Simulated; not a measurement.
ZrGa₃: enthalpy against pressure

ZrGa₃, I4/mmm, a = 3.862 Å, c = 9.038 Å. The structure is a COD entry; whether it is the stable form wasn't checked. The program: PBEsol, PAW, 420 eV, Γ-centred 14×14×14 mesh on 4 atoms, Gaussian smearing 0.10 eV; no spin polarisation. Cell and atoms are relaxed at each pressure, and no other structure is tried, so the rows at high pressure may lie past a change of phase. y is the enthalpy over the state at zero pressure; there V0 = 16.848 Å³/atom. The pressures are the targets, met within 0.03 GPa.

```
P (GPa) y (eV/atom)
   -2.0      -0.2123
    0.0       0.0000
    2.0       0.2085
    5.0       0.5147
   10.0            ?
   20.0       1.9564
   40.0       3.7136
```

Fit y = c1 P + c2 P² + c3 P³ to the other rows, say what c1 and c2 mean, and predict the missing value.

Least squares on the rows shown. y = 0.10504 P − 0.00041712 P² + 2.8044×10⁻⁶ P³. Since dH/dP = V, c1 is V0: 0.10504 eV/GPa × 160.2 = 16.827 Å³ against 16.848; c2 = −V0/(2B0) gives B0 = 126 GPa, where a Birch–Murnaghan fit to the volumes of the same runs (not shown) gives 110 GPa: a cubic over this range folds the higher terms into c2. At P = 10.0 the fit asked for gives 1.0115 eV/atom. The run gave 1.0103 eV/atom, so the fit is 0.0012 eV/atom too high, 0.031 % of the span of the series, against an rms of 0.0003 eV/atom on the fitted rows. With a term in P⁴ added, a fit to the same known rows predicts 1.0101 eV/atom, so most of the miss is curvature that the known rows already hold.

The mesh isn't the same in all rows (14×14×14, 16×16×16).

Timing: 7 of the runs behind this (inputs of 4 atoms) needed 90 s to 3.2 min of wall time each (median 97 s), on one thread of Arm Neoverse V2. Among them: PBEsol cell relaxation, 3.2 min. Launch command of the longest: `dft run input.yaml --threads 1 --pin off --max-ram 3072MiB --backend cpu --events-out ev --progress --plain --runs-dir out`. The hosts were shared with other jobs. The program was a development build.
